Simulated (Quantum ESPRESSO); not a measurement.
**CeO2 under changes of volume**

One of the cells (13.175 Å³/atom); the others are scaled copies at fixed shape and fractional positions:

```
CELL_PARAMETERS angstrom
0.00000 2.70365 2.70365
2.70365 0.00000 2.70365
2.70365 2.70365 0.00000
ATOMIC_POSITIONS crystal
Ce 0.00000 0.00000 0.00000
O 0.75000 0.75000 0.75000
O 0.25000 0.25000 0.25000
```

| Item | Value |
| --- | --- |
| Program | Quantum ESPRESSO 7.5 |
| Functional | PBEsol |
| Potentials or basis | SSSP 1.3 efficiency PBE |
| Cutoff | 748 eV |
| Density cutoff | 5987 eV |
| k mesh | 9 × 9 × 9 |
| Occupations | fermi-dirac, width 0.05 eV |
| Spin | collinear spin, ferromagnetic start |
| Starting moments | [1.0, 0.0, 0.0] μB |

```tsv
volume (Å³/atom)	energy over the lowest point (meV/atom)	pressure (GPa)	gap on the mesh (eV)
12.385	31.06	13.3	2.20
12.648	13.14	8.3	2.14
12.912	?	?	?
13.175	0.00	-0.3	2.02
13.439	3.23	-3.9	1.96
13.702	12.12	-7.1	1.91
13.966	26.05	-10.0	1.85
```

Q: What does the run at 12.912 Å³/atom give?

A: Energy over the lowest point 3.06 meV/atom; pressure 3.8 GPa; gap on the mesh 2.08 eV.

Worked out: A Birch-Murnaghan fit of order 3 (a polynomial in V^(-2/3)) to the other rows has its minimum at 13.17 Å³/atom with B0 = V·E''(V) = 192 GPa and B' = 4.6. It gives 3.04 meV/atom at 12.912 Å³/atom, against the run's 3.06, and -dE/dV = 3.9 GPa, against 3.8. A straight line through the other rows of the gap, of slope -2.91 eV per unit of ln V, gives 2.08 eV, against the run's 2.08.

Energies are extrapolated to zero smearing.

Caveats: the potentials were made for another functional, which shifts forces and pressure; the magnetic or orbital state may not be the lowest; spin-orbit coupling is left out, which moves the levels of the heavy elements; an odd mesh through Γ misses points on the zone boundary, where band edges often lie; without U or exact exchange the f levels are misplaced, which can shift volumes.

Timing: 7 timed runs behind this (PBEsol single point; inputs of 3 atoms) took 75 s to 2.3 min of wall time each (median 90 s), on 2 MPI ranks of Arm Neoverse V1. Launch command: `OMP_NUM_THREADS=1 mpirun -n 2 pw.x -nk 2 -in pw.in > pw.out`. The hosts were shared, so the times are rough.
